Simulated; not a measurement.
**BaTiO3: La on a Ti site**

Computed with a plane-wave PAW code (scalar-relativistic, PAW set soft_2): PBEsol+U (Ti 4 eV), collinear spin, 420 eV cutoff, k-mesh 2×2×2 shifted by half a step.

The relaxed host crystal (Kohn–Sham gap 2.30 eV):

```
CELL_PARAMETERS angstrom
3.97759 0.00000 0.00000
0.00000 2.81709 2.81849
0.00000 -2.81709 2.81849
ATOMIC_POSITIONS crystal
Ba 0.00000 0.99314 0.99314
Ti 0.50000 0.48846 0.48846
O 0.50000 0.00128 0.49844
O 0.50000 0.49844 0.00128
O 0.00000 0.49857 0.49857
```

Supercell of 20 atoms, rows of the matrix [[1,1,-1],[1,-1,1],[-1,-1,-1]] times the cell vectors; La on a Ti site at (0.500, 0.488, 0.488) in fractions of the cell above. Atoms are relaxed at the host's cell, from a start shaken by 0.03 Å near the defect. The cell loses 1 of its 4 Ti, so this is a heavily doped crystal.

Distances from the La atom (Å), by shell of the perfect crystal:

```csv
shell,perfect crystal,"relaxed, charge 0"
4 O,1.97 (1.94 to 1.99),2.17 (2.15 to 2.21)
2 O,2.04,2.22
```

```
charge  moment of the cell (μB)  moment on La (μB)  4f electrons on La  gap of the cell on the mesh (eV)                                carriers
     0                     0.50               0.03                 0.5                              0.00  in a band of the host or near its edge
```

On this mesh the host's own supercell has a gap of 2.38 eV.

At charge 0 a carrier lies in a band of the host or at its edge (levels aligned by the semicore states), so it isn't shown to be bound to the defect (semilocal functionals spread carriers too far and can miss a bound one), and no level is taken from that state.

No formation energy is given, since the elements' reference energies were found without the U used here.

Caveats: bands were filled unevenly over the k points at some point of the run; open f or d shells may hold a state above the lowest; semilocal functionals make gaps too small, which shifts levels too; small supercell, so energies and levels can be off by tenths of an eV; one random start near the defect, so other minima are possible.

Time and hardware: 5 of the runs behind this needed 3.3 to 83 s of wall time each (median 26 s), on 8 threads of Arm Neoverse V1. Of these: PBEsol+U single point (20 atoms), 3.3 s; PBEsol+U cell relaxation (5 atoms), 26 s; PBEsol phonon run, 31 s; PBEsol+U relaxation (20 atoms), 83 s. Launch command: `dft run input.yaml --threads 8 --pin off --max-ram 14336MiB --backend cpu --events-out ev --progress --plain --runs-dir out`. Each time covers all that its run computed. The machines were shared, and the program was a development build.
